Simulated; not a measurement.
Write the native input for the program that does the following.

```
Task                : single point
Functional          : PBEsol
Potentials or basis : built-in PAW
Cutoff              : 420 eV (not typed: the program's choice for these potentials)
k mesh              : 7 × 7 × 5
Occupations         : fermi-dirac, width 0.05 eV
Spin                : no spin polarisation
```

Crystal: Bi2Pd (Froodite).

```xyz
6
Lattice="6.3700 -2.1250 0.0000 6.3700 2.1250 0.0000 -1.2339 0.0000 5.5290" Properties=species:S:1:pos:R:3 pbc="T T T"
Bi    5.1749    0.0030    1.1430
Bi    6.3011   -0.0237    4.3582
Bi    9.9152   -0.0251    3.7210
Bi    1.6256   -0.0233    1.7546
Pd    9.6666    0.0390    1.0183
Pd    1.8802   -0.0175    4.5591
```

The cell isn't the ideal one: atoms moved at random, drawn with an rms of 0.05 Å.

The input as run:

input.yaml

```yaml
crystal:
  lattice:
    - [6.37, -2.125, 0.0]
    - [6.37, 2.125, 0.0]
    - [-1.2338515528, 0.0, 5.5289994887]
  atoms:
    - { symbol: Bi, position: [0.425511, 0.426916, 0.206729] }
    - { symbol: Bi, position: [0.576511, 0.565347, 0.788235] }
    - { symbol: Bi, position: [0.849355, 0.83755, 0.673006] }
    - { symbol: Bi, position: [0.163803, 0.15286, 0.317346] }
    - { symbol: Pd, position: [0.767432, 0.785762, 0.184178] }
    - { symbol: Pd, position: [0.231572, 0.223317, 0.824572] }
hamiltonian:
  xc: pbesol
  pseudopotentials: { kind: paw }
kpoints:
  mp_grid: { grid: [7, 7, 5] }
scf:
  occupations: { method: fermi_dirac, width: 0.05 }
output:
  forces: true
  stress: true
  eigenvalues: true
  write_density: true
  write_potential: true
  elf: true
  volumetric_format: npy
```

Potentials or basis: built-in PAW.

The run is started by

```bash
$ dft run input.yaml --threads 2 --pin off --max-ram 5632MiB --backend cpu --events-out ev --progress --plain --runs-dir out
```

It gave:

```json
{
 "Pressure": "-0.3 GPa",
 "Largest force": "0.869 eV/Å",
 "Band gap on the k mesh": "none (metal or under the smearing width)"
}
```

Caveat: spin-orbit coupling is left out, which moves the levels of the heavy elements; the PAW data sets come from PBE, with cores solved anew for the run's functional, which leaves a small shift of forces and pressure.

It took 56 s on 2 threads of Arm Neoverse V2 (shared host), peak memory 0.92 GiB.
